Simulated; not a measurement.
Geometry optimisation: input, command and trajectory.

```yaml
crystal:
  lattice:
    - [-5.5073398843, 5.5073398843, -5.5073398843]
    - [5.5073398843, -5.5073398843, -5.5073398843]
    - [-5.5073398843, -5.5073398843, 5.5073398843]
  atoms:
    - { symbol: Al, position: [0.4959503709, 0.2472871181, 0.2472871181] }
    - { symbol: Al, position: [0.2472871181, 0.2472871181, 0.4959503709] }
    - { symbol: Al, position: [-0.0013367472, 0.2527128819, 0.75] }
    - { symbol: Al, position: [0.75, -0.0013367472, 0.2527128819] }
    - { symbol: Al, position: [0.75, 0.2527128819, -0.0013367472] }
    - { symbol: Al, position: [0.5013367472, 0.0040496291, 0.5013367472] }
    - { symbol: Al, position: [0.2527128819, -0.0013367472, 0.75] }
    - { symbol: Al, position: [-0.0013367472, 0.75, 0.2527128819] }
    - { symbol: Al, position: [0.9961583966, 0.9961583966, 0.9961583966] }
    - { symbol: Al, position: [0.75, 0.75, 0.5038416034] }
    - { symbol: Al, position: [0.5038416034, 0.75, 0.75] }
    - { symbol: Al, position: [0.2472871181, 0.4959503709, 0.2472871181] }
    - { symbol: Al, position: [0.2527128819, 0.75, -0.0013367472] }
    - { symbol: Al, position: [0.0040496291, 0.5013367472, 0.5013367472] }
    - { symbol: Al, position: [0.75, 0.5038416034, 0.75] }
    - { symbol: Al, position: [0.5013367472, 0.5013367472, 0.0040496291] }
    - { symbol: P, position: [0.5, 0.0, 0.25] }
    - { symbol: P, position: [0.25, 0.0, 0.5] }
    - { symbol: P, position: [0.0028158029, 0.0028158029, 0.75] }
    - { symbol: P, position: [0.75, 0.75, 0.2529651332] }
    - { symbol: P, position: [0.75, 0.0028158029, 0.0028158029] }
    - { symbol: P, position: [0.4971841971, 0.75, 0.4971841971] }
    - { symbol: P, position: [0.2529651332, 0.75, 0.75] }
    - { symbol: P, position: [0.0, 0.5, 0.25] }
    - { symbol: P, position: [0.0028158029, 0.75, 0.0028158029] }
    - { symbol: P, position: [0.75, 0.4971841971, 0.4971841971] }
    - { symbol: P, position: [0.4971841971, 0.4971841971, 0.75] }
    - { symbol: P, position: [0.2470348668, 0.2470348668, 0.2470348668] }
    - { symbol: P, position: [0.25, 0.5, 0.0] }
    - { symbol: P, position: [0.0, 0.25, 0.5] }
    - { symbol: P, position: [0.75, 0.2529651332, 0.75] }
    - { symbol: P, position: [0.5, 0.25, 0.0] }
    - { symbol: C, position: [0.75, 0.75, 0.75] }
  host:
    lattice:
      - [0.0, 2.7536699422, 2.7536699422]
      - [2.7536699422, 0.0, 2.7536699422]
      - [2.7536699422, 2.7536699422, 0.0]
    atoms:
      - { symbol: Al, position: [0.0, 0.0, 0.0] }
      - { symbol: P, position: [0.75, 0.75, 0.75] }
total_charge: 2
basis:
  ecutwfc: 420
  xc_grid: 2
kpoints:
  mp_grid: { grid: [3, 3, 3], shift: [0.0, 0.0, 0.0] }
hamiltonian:
  xc: pbe
scf:
  occupations: { method: gaussian, width: 0.01 }
output:
  forces: true
  stress: false
  eigenvalues: true
  charged_corrections:
    defect_position: [0.75, 0.75, 0.75]
    epsilon: [[10.3826, 0.0, 0.0], [0.0, 10.3826, 0.0], [0.0, 0.0, 10.3826]]
  write_density: true
  write_potential: true
  elf: true
  volumetric_format: npy
relax:
  adjacent_minimum: "off"
  f_tol: 0.025
  max_steps: 45
```

```bash
dft run input.yaml --threads 4 --pin off --max-ram 8192MiB --backend cpu --events-out ev --progress --plain --runs-dir out
```

Theory: DFT PBE, scalar-relativistic, plane waves, PAW.

The cell holds a point defect: C interstitial, charge +2.

Of 4 frames 4 are shown, positions in Å and forces in eV/Å; the SCF threshold varies from step to step.

```xyz
33
Lattice="-5.5073 5.5073 -5.5073 5.5073 -5.5073 -5.5073 -5.5073 -5.5073 5.5073" Properties=species:S:1:pos:R:3:forces:R:3 pbc="T T T" step=1 free_energy_over_end_meV_per_atom=2.97
Al   -2.7314    0.0076   -2.7314    0.1352   -0.0145    0.1352
Al   -2.7314   -2.7314    0.0076    0.1352    0.1352   -0.0145
Al   -2.7314   -5.5296    2.7461    0.1352   -0.1352    0.0145
Al   -5.5296    2.7461   -2.7314   -0.1352    0.0145    0.1352
Al   -2.7314    2.7461   -5.5296    0.1352    0.0145   -0.1352
Al   -5.4998   -0.0223   -0.0223   -0.0145   -0.1352   -0.1352
Al   -5.5296   -2.7314    2.7461   -0.1352    0.1352    0.0145
Al    2.7461   -5.5296   -2.7314    0.0145   -0.1352    0.1352
Al   -5.4862   -5.4862   -5.4862   -0.2325   -0.2325   -0.2325
Al   -2.7748   -2.7748   -5.4862    0.2325    0.2325   -0.2325
Al   -2.7748   -5.4862   -2.7748    0.2325   -0.2325    0.2325
Al    0.0076   -2.7314   -2.7314   -0.0145    0.1352    0.1352
Al    2.7461   -2.7314   -5.5296    0.0145    0.1352   -0.1352
Al   -0.0223   -5.4998   -0.0223   -0.1352   -0.0145   -0.1352
Al   -5.4862   -2.7748   -2.7748   -0.2325    0.2325    0.2325
Al   -0.0223   -0.0223   -5.4998   -0.1352   -0.1352   -0.0145
P    -4.1305    1.3768   -1.3768    0.0000    0.0000    0.0000
P    -4.1305   -1.3768    1.3768    0.0000    0.0000    0.0000
P    -4.1305   -4.1305    4.0995    0.0000    0.0000    0.2813
P    -1.3932   -1.3932   -6.8678    0.0093    0.0093   -0.0093
P    -4.1305    4.0995   -4.1305    0.0000    0.2813    0.0000
P    -1.3458   -4.1305   -4.1305   -0.2813    0.0000    0.0000
P    -1.3932   -6.8678   -1.3932    0.0093   -0.0093    0.0093
P     1.3768   -4.1305   -1.3768    0.0000    0.0000    0.0000
P     4.0995   -4.1305   -4.1305    0.2813    0.0000    0.0000
P    -4.1305   -1.3458   -4.1305    0.0000   -0.2813    0.0000
P    -4.1305   -4.1305   -1.3458    0.0000    0.0000   -0.2813
P    -1.3605   -1.3605   -1.3605   -0.0093   -0.0093   -0.0093
P     1.3768   -1.3768   -4.1305    0.0000    0.0000    0.0000
P    -1.3768   -4.1305    1.3768    0.0000    0.0000    0.0000
P    -6.8678   -1.3932   -1.3932   -0.0093    0.0093    0.0093
P    -1.3768    1.3768   -4.1305    0.0000    0.0000    0.0000
C    -4.1305   -4.1305   -4.1305    0.0000    0.0000    0.0000
33
Lattice="-5.5073 5.5073 -5.5073 5.5073 -5.5073 -5.5073 -5.5073 -5.5073 5.5073" Properties=species:S:1:pos:R:3:forces:R:3 pbc="T T T" step=2 free_energy_over_end_meV_per_atom=0.73
Al   -2.7301    0.0027   -2.7301    0.0187    0.0219    0.0187
Al   -2.7301   -2.7301    0.0027    0.0187    0.0187    0.0219
Al   -2.7301   -5.5309    2.7509    0.0187   -0.0187   -0.0219
Al   -5.5309    2.7509   -2.7301   -0.0187   -0.0219    0.0187
Al   -2.7301    2.7509   -5.5309    0.0187   -0.0219   -0.0187
Al   -5.5046   -0.0236   -0.0236    0.0219   -0.0187   -0.0187
Al   -5.5309   -2.7301    2.7509   -0.0187    0.0187   -0.0219
Al    2.7509   -5.5309   -2.7301   -0.0219   -0.0187    0.0187
Al   -5.5064   -5.5064   -5.5064   -0.1272   -0.1272   -0.1272
Al   -2.7546   -2.7546   -5.5064    0.1272    0.1272   -0.1272
Al   -2.7546   -5.5064   -2.7546    0.1272   -0.1272    0.1272
Al    0.0027   -2.7301   -2.7301    0.0219    0.0187    0.0187
Al    2.7509   -2.7301   -5.5309   -0.0219    0.0187   -0.0187
Al   -0.0236   -5.5046   -0.0236   -0.0187    0.0219   -0.0187
Al   -5.5064   -2.7546   -2.7546   -0.1272    0.1272    0.1272
Al   -0.0236   -0.0236   -5.5046   -0.0187   -0.0187    0.0219
P    -4.1305    1.3768   -1.3768    0.0000    0.0000    0.0000
P    -4.1305   -1.3768    1.3768    0.0000    0.0000    0.0000
P    -4.1305   -4.1305    4.1238    0.0000    0.0000    0.1255
P    -1.3816   -1.3816   -6.8794   -0.0336   -0.0336    0.0336
P    -4.1305    4.1238   -4.1305    0.0000    0.1255    0.0000
P    -1.3701   -4.1305   -4.1305   -0.1255    0.0000    0.0000
P    -1.3816   -6.8794   -1.3816   -0.0336    0.0336   -0.0336
P     1.3768   -4.1305   -1.3768    0.0000    0.0000    0.0000
P     4.1238   -4.1305   -4.1305    0.1255    0.0000    0.0000
P    -4.1305   -1.3701   -4.1305    0.0000   -0.1255    0.0000
P    -4.1305   -4.1305   -1.3701    0.0000    0.0000   -0.1255
P    -1.3721   -1.3721   -1.3721    0.0336    0.0336    0.0336
P     1.3768   -1.3768   -4.1305    0.0000    0.0000    0.0000
P    -1.3768   -4.1305    1.3768    0.0000    0.0000    0.0000
P    -6.8794   -1.3816   -1.3816    0.0336   -0.0336   -0.0336
P    -1.3768    1.3768   -4.1305    0.0000    0.0000    0.0000
C    -4.1305   -4.1305   -4.1305    0.0000    0.0000    0.0000
33
Lattice="-5.5073 5.5073 -5.5073 5.5073 -5.5073 -5.5073 -5.5073 -5.5073 5.5073" Properties=species:S:1:pos:R:3:forces:R:3 pbc="T T T" step=3 free_energy_over_end_meV_per_atom=0.02
Al   -2.7383    0.0010   -2.7383    0.0025   -0.0181    0.0025
Al   -2.7383   -2.7383    0.0010    0.0025    0.0025   -0.0181
Al   -2.7383   -5.5227    2.7526    0.0025   -0.0025    0.0181
Al   -5.5227    2.7526   -2.7383   -0.0025    0.0181    0.0025
Al   -2.7383    2.7526   -5.5227    0.0025    0.0181   -0.0025
Al   -5.5063   -0.0154   -0.0154   -0.0181   -0.0025   -0.0025
Al   -5.5227   -2.7383    2.7526   -0.0025    0.0025    0.0181
Al    2.7526   -5.5227   -2.7383    0.0181   -0.0025    0.0025
Al   -5.5312   -5.5312   -5.5312   -0.0239   -0.0239   -0.0239
Al   -2.7298   -2.7298   -5.5312    0.0239    0.0239   -0.0239
Al   -2.7298   -5.5312   -2.7298    0.0239   -0.0239    0.0239
Al    0.0010   -2.7383   -2.7383   -0.0181    0.0025    0.0025
Al    2.7526   -2.7383   -5.5227    0.0181    0.0025   -0.0025
Al   -0.0154   -5.5063   -0.0154   -0.0025   -0.0181   -0.0025
Al   -5.5312   -2.7298   -2.7298   -0.0239    0.0239    0.0239
Al   -0.0154   -0.0154   -5.5063   -0.0025   -0.0025   -0.0181
P    -4.1305    1.3768   -1.3768    0.0000    0.0000    0.0000
P    -4.1305   -1.3768    1.3768    0.0000    0.0000    0.0000
P    -4.1305   -4.1305    4.1545    0.0000    0.0000   -0.0378
P    -1.3673   -1.3673   -6.8937   -0.0264   -0.0264    0.0264
P    -4.1305    4.1545   -4.1305    0.0000   -0.0378    0.0000
P    -1.4008   -4.1305   -4.1305    0.0378    0.0000    0.0000
P    -1.3673   -6.8937   -1.3673   -0.0264    0.0264   -0.0264
P     1.3768   -4.1305   -1.3768    0.0000    0.0000    0.0000
P     4.1545   -4.1305   -4.1305   -0.0378    0.0000    0.0000
P    -4.1305   -1.4008   -4.1305    0.0000    0.0378    0.0000
P    -4.1305   -4.1305   -1.4008    0.0000    0.0000    0.0378
P    -1.3863   -1.3863   -1.3863    0.0264    0.0264    0.0264
P     1.3768   -1.3768   -4.1305    0.0000    0.0000    0.0000
P    -1.3768   -4.1305    1.3768    0.0000    0.0000    0.0000
P    -6.8937   -1.3673   -1.3673    0.0264   -0.0264   -0.0264
P    -1.3768    1.3768   -4.1305    0.0000    0.0000    0.0000
C    -4.1305   -4.1305   -4.1305    0.0000    0.0000    0.0000
33
Lattice="-5.5073 5.5073 -5.5073 5.5073 -5.5073 -5.5073 -5.5073 -5.5073 5.5073" Properties=species:S:1:pos:R:3:forces:R:3 pbc="T T T" step=4 free_energy_over_end_meV_per_atom=0.00
Al   -2.7361    0.0000   -2.7361   -0.0080    0.0085   -0.0080
Al   -2.7361   -2.7361    0.0000   -0.0080   -0.0080    0.0085
Al   -2.7361   -5.5249    2.7537   -0.0080    0.0080   -0.0085
Al   -5.5249    2.7537   -2.7361    0.0080   -0.0085   -0.0080
Al   -2.7361    2.7537   -5.5249   -0.0080   -0.0085    0.0080
Al   -5.5074   -0.0175   -0.0175    0.0085    0.0080    0.0080
Al   -5.5249   -2.7361    2.7537    0.0080   -0.0080   -0.0085
Al    2.7537   -5.5249   -2.7361   -0.0085    0.0080   -0.0080
Al   -5.5304   -5.5304   -5.5304    0.0110    0.0110    0.0110
Al   -2.7306   -2.7306   -5.5304   -0.0110   -0.0110    0.0110
Al   -2.7306   -5.5304   -2.7306   -0.0110    0.0110   -0.0110
Al    0.0000   -2.7361   -2.7361    0.0085   -0.0080   -0.0080
Al    2.7537   -2.7361   -5.5249   -0.0085   -0.0080    0.0080
Al   -0.0175   -5.5074   -0.0175    0.0080    0.0085    0.0080
Al   -5.5304   -2.7306   -2.7306    0.0110   -0.0110   -0.0110
Al   -0.0175   -0.0175   -5.5074    0.0080    0.0080    0.0085
P    -4.1305    1.3768   -1.3768    0.0000    0.0000    0.0000
P    -4.1305   -1.3768    1.3768    0.0000    0.0000    0.0000
P    -4.1305   -4.1305    4.1500    0.0000    0.0000    0.0021
P    -1.3714   -1.3714   -6.8896    0.0089    0.0089   -0.0089
P    -4.1305    4.1500   -4.1305    0.0000    0.0021    0.0000
P    -1.3963   -4.1305   -4.1305   -0.0021    0.0000    0.0000
P    -1.3714   -6.8896   -1.3714    0.0089   -0.0089    0.0089
P     1.3768   -4.1305   -1.3768    0.0000    0.0000    0.0000
P     4.1500   -4.1305   -4.1305    0.0021    0.0000    0.0000
P    -4.1305   -1.3963   -4.1305    0.0000   -0.0021    0.0000
P    -4.1305   -4.1305   -1.3963    0.0000    0.0000   -0.0021
P    -1.3822   -1.3822   -1.3822   -0.0089   -0.0089   -0.0089
P     1.3768   -1.3768   -4.1305    0.0000    0.0000    0.0000
P    -1.3768   -4.1305    1.3768    0.0000    0.0000    0.0000
P    -6.8896   -1.3714   -1.3714   -0.0089    0.0089    0.0089
P    -1.3768    1.3768   -4.1305    0.0000    0.0000    0.0000
C    -4.1305   -4.1305   -4.1305    0.0000    0.0000    0.0000
```

Time: 48 s on 4 threads of Arm Neoverse V1 (shared host), peak memory 1.4 GiB.